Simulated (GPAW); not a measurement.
# ZnS (F-43m) in GPAW: further runs, part 2 of 2

GPAW 26.7.0. Earlier steps stand in the parts before.

## 3. Equation of state, LDA

File run.py:

```python
from ase.eos import EquationOfState
from ase.io import Trajectory, read
from ase.units import GPa
from gpaw import GPAW, PW

atoms = read('POSCAR')

traj = Trajectory('eos.traj', 'w')
volumes, energies = [], []
for x in [0.94, 0.96, 0.98, 1.0, 1.02, 1.04, 1.06]:
    a = atoms.copy()
    a.set_cell(atoms.cell * x**(1 / 3), scale_atoms=True)
    calc = GPAW(mode=PW(600),
                xc='LDA',
                kpts={'size': (7, 7, 7), 'gamma': True},
                occupations={'name': 'fermi-dirac', 'width': 0.05},
                setups={'S': 'v3'},
                nbands=-9,
                convergence={'density': 1e-05, 'energy': 1e-05},
                maxiter=150,
                txt=f'eos-{x:.2f}.txt')
    a.calc = calc
    energies.append(a.get_potential_energy(force_consistent=True))
    volumes.append(a.get_volume())
    p = -a.get_stress()[:3].mean() / GPa
    calc.write(f'eos-{x:.2f}.gpw')
    traj.write(a)
    print(f'{x:.2f} {volumes[-1]:10.4f} A^3 {energies[-1]:14.6f} eV {p:9.3f} GPa', flush=True)

v0, e0, B = EquationOfState(volumes, energies, eos='birchmurnaghan').fit()
print(f'V0 = {v0:.4f} A^3, E0 = {e0:.6f} eV, B0 = {B / GPa:.2f} GPa')
```

File POSCAR:

```
ZnS
1.0
    0.0000000000      2.7020000000      2.7020000000
    2.7020000000      0.0000000000      2.7020000000
    2.7020000000      2.7020000000      0.0000000000
Zn S
1 1
Direct
    0.7500000000      0.7500000000      0.7500000000
    0.0000000000      0.0000000000      0.0000000000
```

Potentials or basis: the program's PAW data sets (release 1.2.1) made for this functional, newer versions, pw.

Launch:

```bash
$ OMP_NUM_THREADS=1 python run.py
```

The log of the run:

```text
__  _  _
 | _ |_)|_||  |
 |__||  | ||/\| - 26.7.0

Input parameters:
  mode=PW(ecut=600.0),
  convergence={'density': 1e-05, 'energy': 1e-05},
  kpts=MonkhorstPack(size=(7, 7, 7), gamma=True),
  maxiter=150,
  nbands=-9,
  occupations=Occupations(name='fermi-dirac', width=0.05),
  setups={'S': 'v3'},
  xc=XC(name='LDA')

Diagonalizing LCAO Hamiltonian
Converting LCAO to pw mode

                    Zn

       S

Atoms  # Å, Bohr magnetons
|   | symbol |        x |        y |        z |    initial magnetic moments |
|---|--------|----------|----------|----------|-----------------------------|
| 0 |     Zn | 3.970262 | 3.970262 | 3.970262 | ( 0.0000,  0.0000,  0.0000) |
| 1 |      S | 0.000000 | 0.000000 | 0.000000 | ( 0.0000,  0.0000,  0.0000) |

Unit cell  # Å
| periodic |        x |        y |        z |  lengths |    angles |
|----------|----------|----------|----------|----------|-----------|
|      yes | 0.000000 | 2.646842 | 2.646842 | 3.743199 | 60.000000 |
[... 171 lines left out ...]
|iter:   6| |   -8.286697c| -5.21 | -3.44 |
|iter:   7| |   -8.286700c| -6.04 | -3.80 |
|iter:   8| |   -8.286701c| -7.05 | -4.20 |
|iter:   9| |   -8.286701c| -8.04c| -5.28c|

Converged in 9 steps
Energy contributions relative to reference atoms: (reference = -59613.389035)

Energy contributions:
  Kinetic:          11.202561
  Coulomb:          -9.051911
  Zero:             -0.071745
  External:          0.000000
  Xc:              -10.365605
  Entropy:          -0.000000
  Spinorbit:         0.000000
  ----------------------------
  Free energy:      -8.286701
  Extrapolated:     -8.286701

dipole moment: (-14.598157, -14.598157, -14.598157)  # |e|*Ang

Fermi level: 5.101
Eigenvalues  # (at kpt = [0.000, 0.000, 0.000])
| band index |      eig [eV] | occ [0-2] |
|------------|---------------|-----------|
|          0 |        -9.438 |     2.000 |
|          1 |        -2.587 |     2.000 |
|          2 |        -2.587 |     2.000 |
|          3 |        -2.587 |     2.000 |
|          4 |        -2.032 |     2.000 |
|          5 |        -2.032 |     2.000 |
[... 10 lines left out ...]
|         16 |        18.640 |     0.000 |
|         17 |        18.640 |     0.000 |

Gap: 2.140 eV
Transition (v -> c):
  (s=0, k=0, n=8, [0.00, 0.00, 0.00]) -> (s=0, k=0, n=9, [0.00, 0.00, 0.00])
No difference between direct/indirect transitions

Stress tensor  # eV/Ang^3
|         x |         y |        z |
|-----------|-----------|----------|
|  0.001586 | -0.000000 | 0.000000 |
| -0.000000 |  0.001586 | 0.000000 |
|  0.000000 |  0.000000 | 0.001586 |

# Writing to eos-0.94.gpw (mode='')
```

eos-0.96.txt:

```text
SCF iterations
|iter     | |      energy | eigst |  dens |
|---------|-|-------------|-------|-------|
|iter:   1| |   -8.644628 | -0.08 |       |
|iter:   2| |   -8.564565 | -1.65 | -1.21 |
|iter:   3| |   -8.284713 | -1.58 | -1.25 |
|iter:   4| |   -8.281165 | -2.81 | -1.80 |
|iter:   5| |   -8.281160 | -3.78 | -2.27 |
|iter:   6| |   -8.281175c| -5.30 | -3.46 |
|iter:   7| |   -8.281178c| -6.06 | -3.83 |
[... 43 lines left out ...]
Gap: 2.045 eV
Transition (v -> c):
  (s=0, k=0, n=8, [0.00, 0.00, 0.00]) -> (s=0, k=0, n=9, [0.00, 0.00, 0.00])
No difference between direct/indirect transitions

Stress tensor  # eV/Ang^3
|        x |        y |        z |
|----------|----------|----------|
| 0.012360 | 0.000000 | 0.000000 |
| 0.000000 | 0.012360 | 0.000000 |
| 0.000000 | 0.000000 | 0.012360 |

# Writing to eos-0.96.gpw (mode='')
```

What came out:

```
Equilibrium volume : 18.49 Å³/atom (rough: see the caveat)
Bulk modulus       : 87 GPa (rough)
```

Energy against volume, from the lowest point:
```tsv
volume (Å³/atom)	energy (meV/atom)
18.543	0.00
18.938	2.76
19.332	9.53
19.727	19.88
20.121	33.40
20.516	49.75
20.910	68.62
```

Caveat: the minimum lies near or beyond the end of the volumes run.

## 4. Equation of state, PBE+D3

File run.py:

```python
from ase import Atoms
from ase.calculators.mixing import SumCalculator
from ase.eos import EquationOfState
from ase.io import Trajectory
from ase.units import GPa
from dftd3.ase import DFTD3
from gpaw import GPAW, PW

atoms = Atoms(['Zn', 'S'],
              cell=[[0.0, 2.702, 2.702],
                    [2.702, 0.0, 2.702],
                    [2.702, 2.702, 0.0]],
              scaled_positions=[[0.75, 0.75, 0.75],
                                [0.0, 0.0, 0.0]],
              pbc=True)

traj = Trajectory('eos.traj', 'w')
volumes, energies = [], []
for x in [0.94, 0.96, 0.98, 1.0, 1.02, 1.04, 1.06]:
    a = atoms.copy()
    a.set_cell(atoms.cell * x**(1 / 3), scale_atoms=True)
    calc = GPAW(mode=PW(600),
                xc='PBE',
                kpts={'size': (7, 7, 7), 'gamma': True},
                occupations={'name': 'fermi-dirac', 'width': 0.05},
                nbands=18,
                convergence={'density': 1e-05, 'energy': 1e-05},
                maxiter=150,
                txt=f'eos-{x:.2f}.txt')
    a.calc = SumCalculator([calc, DFTD3(method='pbe', damping='d3zero')])
    energies.append(a.get_potential_energy())
    volumes.append(a.get_volume())
    p = -a.get_stress()[:3].mean() / GPa
    calc.write(f'eos-{x:.2f}.gpw')
    traj.write(a)
    print(f'{x:.2f} {volumes[-1]:10.4f} A^3 {energies[-1]:14.6f} eV {p:9.3f} GPa', flush=True)

v0, e0, B = EquationOfState(volumes, energies, eos='birchmurnaghan').fit()
print(f'V0 = {v0:.4f} A^3, E0 = {e0:.6f} eV, B0 = {B / GPa:.2f} GPa')
```

Potentials or basis: GPAW PAW data sets (gpaw-data 1.2.1), pw.

Launch:

```bash
$ OMP_NUM_THREADS=1 python run.py
```

The run converged. Its results:

```
Equilibrium volume                      : 19.50 Å³/atom
Bulk modulus                            : 79 GPa
Pressure derivative of the bulk modulus : 4.5
```

Energy against volume, from the lowest point:
```
volume (Å³/atom)  energy (meV/atom)
          18.543              12.43
          18.938               3.89
          19.332               0.00
          19.727               0.25
          20.121               4.24
          20.516              11.55
          20.910              21.82
```

## 5. Equation of state, r2SCAN+D3(BJ)

run.py: that of step 4 with these lines changed.

```diff
@@ -1,2 +1 @@
-from ase import Atoms
 from ase.calculators.mixing import SumCalculator
@@ -4,2 +3,3 @@
 from ase.io import Trajectory
+from ase.spacegroup import crystal
 from ase.units import GPa
@@ -8,9 +8,10 @@
 
-atoms = Atoms(['Zn', 'S'],
-              cell=[[0.0, 2.702, 2.702],
-                    [2.702, 0.0, 2.702],
-                    [2.702, 2.702, 0.0]],
-              scaled_positions=[[0.75, 0.75, 0.75],
-                                [0.0, 0.0, 0.0]],
-              pbc=True)
+# Zn 4c
+# S 4a
+atoms = crystal(['Zn', 'S'],
+                basis=[[0.25, 0.25, 0.25],
+                       [0.0, 0.0, 0.0]],
+                spacegroup=216, setting=1,  # F-43m
+                cellpar=[5.404, 5.404, 5.404, 90.0, 90.0, 90.0],
+                primitive_cell=True)
 
@@ -22,3 +23,3 @@
     calc = GPAW(mode=PW(600),
-                xc='PBE',
+                xc='MGGA_X_R2SCAN+MGGA_C_R2SCAN',
                 kpts={'size': (7, 7, 7), 'gamma': True},
@@ -29,3 +30,3 @@
                 txt=f'eos-{x:.2f}.txt')
-    a.calc = SumCalculator([calc, DFTD3(method='pbe', damping='d3zero')])
+    a.calc = SumCalculator([calc, DFTD3(method='r2scan', damping='d3bj')])
     energies.append(a.get_potential_energy())
```

Launch:

```bash
$ OMP_NUM_THREADS=1 python run.py
```

Hardware: 1 thread of Arm Neoverse V1, shared host.

Results (log left out):

```yaml
Equilibrium_volume: "19.17 Å³/atom (rough: see the caveat)"
Bulk_modulus: 83 GPa (rough)
```

Energy against volume, from the lowest point:
```tsv
volume (Å³/atom)	energy (meV/atom)
18.543	5.22
18.938	0.37
19.332	0.00
19.727	3.61
20.121	10.82
20.516	21.22
20.910	34.46
```

Caveat: the PAW data sets were made with another functional, which shifts forces and pressure a little.

## 6. The runs side by side

```csv
level,potentials or basis,eigensolver,data set,V0 of scaled cells (Å³/atom),B0 (GPa)
BLYP+D3,"PAW data sets generated in the run's folder for this functional, pw",davidson,-,19.59,81
LDA,"the program's PAW data sets (release 1.2.1) made for this functional, newer versions, pw",-,S v3,-,-
PBE+D3,"GPAW PAW data sets (gpaw-data 1.2.1), pw",-,-,19.50,79
r2SCAN+D3(BJ),"GPAW PAW data sets (gpaw-data 1.2.1), pw",-,-,-,-
```

Alike in all rows: task equation of state; no spin polarisation; cell as given; k mesh 7 × 7 × 7; cutoff (eV) 600; smearing fermi-dirac 0.05 eV.

Caveats: the minimum lies near or beyond the end of the volumes run (some runs); the PAW data sets were made with another functional, which shifts forces and pressure a little (some runs).

Absolute energies hang on the potentials; compare differences alone.

## 7. How close it comes

Step 2. Against the measured bulk modulus of ZnS, 76.9 GPa (quoted in “Electronic, vibrational, and thermodynamic properties of ZnS (zincblende and rocksalt structure)”, 2009, arxiv:0911.5022), the calculated 81 GPa is off by +5.1 %. The fit is for a static lattice scaled at fixed shape and fixed fractional positions.

Step 4. Against the measured bulk modulus of ZnS, 76.9 GPa (quoted in “Electronic, vibrational, and thermodynamic properties of ZnS (zincblende and rocksalt structure)”, 2009, arxiv:0911.5022), the calculated 79 GPa is off by +3.3 %. The fit is for a static lattice scaled at fixed shape and fixed fractional positions.
